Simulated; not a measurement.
Relaxed sheet of HfS₃, cell area A = 18.155 Å²:

```xyz
8
Lattice="3.5813 0.0000 0.0000 0.0000 5.0696 0.0000 0.0000 0.0000 37.7979" Properties=species:S:1:pos:R:3 pbc="T T F"
S     0.8953    3.1957   15.9612
S     0.8953    1.0968   15.9613
Hf    2.6859    2.1463   17.5174
S     2.6859    4.6811   18.4184
S     0.8953    2.1463   19.3796
Hf    0.8953    4.6811   20.2805
S     2.6859    0.6610   21.8366
S     2.6859    3.6318   21.8367
```

These are results of an electronic-structure code, DFT PBE+D3(BJ), scalar-relativistic, plane waves, PAW, not measurements. Plane waves to 420 eV, a k mesh through Γ of 8×6×1 on the computed 8-atom cell and Gaussian smearing (0.02 eV); no spin polarisation. No periodic images along c.

Under strain along y with x held, atoms relaxed, stress positive in compression; ΔE is the free energy at this smearing, of which the stress is the derivative:

```csv
strain (%),σxx (N/m),σyy (N/m),ΔE (meV/cell),thickness (Å)
-2,0.342,2.310,25.12,5.911
+2,-0.303,-1.813,21.43,5.840
```

Problem. Which in-plane elastic constants follow from the stresses?

Solution. Central differences over Δε = 0.04 give C22 = 103.1 N/m from the stress along the strain and C12 = 16.1 N/m from the stress across it.

Problem. Do the energies agree?

Solution. The second difference [ΔE(−ε) + ΔE(+ε)]/(A·ε²) = (25.12 + 21.43) meV/(18.155 Å² × 0.0004) × 16.02 N/m per eV/Å² = 102.7 N/m should equal C22 = 103.1 N/m; they differ by 0.4 %, so the two routes agree. The stress in compression and in tension differ in size because of the third-order constants.

Problem. The unstrained thickness between the outer atoms is 5.876 Å. How does it respond?

Solution. d ln t/dε = (5.840 − 5.911)/(5.876 × 0.04) = -0.30: the sheet thins as it is stretched, as its bonds turn towards the plane.

Problem. The gap on the k mesh is 1.000 eV at −2 %, 1.065 eV unstrained and 1.126 eV at +2 %. What is its slope?

Solution. On the stretched side 30 meV a percent, on the compressed side 32 meV a percent.

The stiffness along y is that of a bonded network, not of chains held together by dispersion: sulfide ions bridge neighbouring Hf chains in this direction through polar-covalent Hf–S bonds. Tilting of these bonds lets the sheet thin as it stretches, while the short S–S pairs, also aligned with y, mark the compound as Hf⁴⁺ with one disulfide and one sulfide per metal.

The gap widens steadily from compression to tension, opposite to what a simple weakening of the Hf–S bonding–antibonding splitting would give. This suggests that S–S antibonding π* character at the valence edge matters: longer or less crowded S–S contacts would lower that edge against the empty Hf 5d states. The gap itself is well below the known optical gap of bulk HfS₃, as expected of a semilocal functional, which lacks the derivative discontinuity; its trend with strain is probably more reliable than its size. Without the stiffness along the chains, the in-plane elastic anisotropy remains open.

Wall times with 8 atoms in the input, where recorded: PBE+D3(BJ) relaxation (3 runs), 2.2 to 2.8 min each; PBE+D3(BJ) cell relaxation (2 runs), 2.4 to 3 min each. They ran on 2 threads of Intel Xeon Platinum 8375C (Ice Lake) or Intel Xeon Platinum 8488C (Sapphire Rapids). Launch command of the longest: `dft run input.yaml --threads 2 --pin off --max-ram 5120MiB --backend cpu --events-out ev --progress --plain --runs-dir out`. The times give a sense of scale, and aren't a controlled comparison. The hosts were shared, and the program was a development build.
